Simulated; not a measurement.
Crystal: SnP.

```
Sn P
1.0
     0.00000    2.77934    2.77934
     2.77934    0.00000    2.77934
     2.77934    2.77934    0.00000
Sn P
1 1
Direct
  0.50000 0.50000 0.50000
  0.00000 0.00000 0.00000
```

The cell comes from a database or a generator and needn't be the stable form of this composition.

Base run:

- Program: an electronic-structure code
- Functional: PBE
- Potentials or basis: all-electron LAPW, scalar-relativistic
- Cutoff: 191 eV (chosen from the basis error)
- Basis error allowed: 0.001 eV/atom
- k mesh: 8 × 8 × 8
- Occupations: gaussian, width 0.02 eV
- Spin: no spin polarisation

Its results: band gap on the k mesh none (metal or under the smearing width); pressure 1.3 GPa.

Q: The run is repeated on the same cell with these changes: functional from PBE to RPBE. What comes out?

A: Band gap on the k mesh none (metal or under the smearing width); pressure 3.0 GPa.

RPBE binds less tightly than PBE, so the same cell stands under more pressure.

Wall-clock times with 2 atoms in the input: PBE single point, 4.4 s; RPBE single point, 5 s. They ran on one thread of Arm Neoverse V2. Each time covers all that its run computed. The hosts were shared, so the times are rough. The program was a development build.
